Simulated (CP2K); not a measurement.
CdO (Monteponite) under changes of volume

One of the cells (12.970 Å³/atom); the others are scaled copies at fixed shape and fractional positions:

```
Cd O
1.0
     3.32269    0.00000    0.00000
     1.66135    2.87754    0.00000
     1.66135    0.95918    2.71297
Cd O
1 1
Cartesian
  0.0000 0.0000 0.0000
  3.3227 1.9184 1.3565
```

* Program: CP2K 2026.2
* Functional: PBEsol
* Potentials or basis: POTENTIAL_UZH Cd GTH-PBE-q12, O GTH-PBE-q6; TZVP-MOLOPT-PBE-GTH basis
* Density cutoff: 8163 eV
* k mesh: 10 × 10 × 10
* Occupations: fermi-dirac, width 0.05 eV
* Spin: no spin polarisation

```csv
volume (Å³/atom),energy over the lowest point (meV/atom),pressure (GPa)
12.191,32.46,12.4
12.451,?,?
12.710,5.37,4.8
12.970,0.24,1.6
13.229,0.00,-1.3
13.488,4.13,-3.8
13.748,12.15,-6.1
```

Question: What does the run at 12.451 Å³/atom give?

Answer: Energy over the lowest point 16.00 meV/atom; pressure 8.4 GPa.

Worked out: A Birch-Murnaghan fit of order 3 (a polynomial in V^(-2/3)) to the other rows has its minimum at 13.11 Å³/atom with B0 = V·E''(V) = 143 GPa and B' = 4.5. It gives 15.86 meV/atom at 12.451 Å³/atom, against the run's 16.00, and -dE/dV = 8.3 GPa, against 8.4.

Energies are extrapolated to zero smearing.

Caveats: the potentials were made for another functional, which shifts forces and pressure; the basis of atomic orbitals isn't converged, which shifts pressures, moduli and gaps.

Timing: 7 timed runs behind this (PBEsol single point; inputs of 2 atoms) took 40 to 82 s of wall time each (median 49 s), on 2 threads of Arm Neoverse V1. Launch command: `OMP_NUM_THREADS=2 cp2k.psmp -i cdo_eos.inp -o cdo_eos.out`. The hosts were shared, so the times are rough.
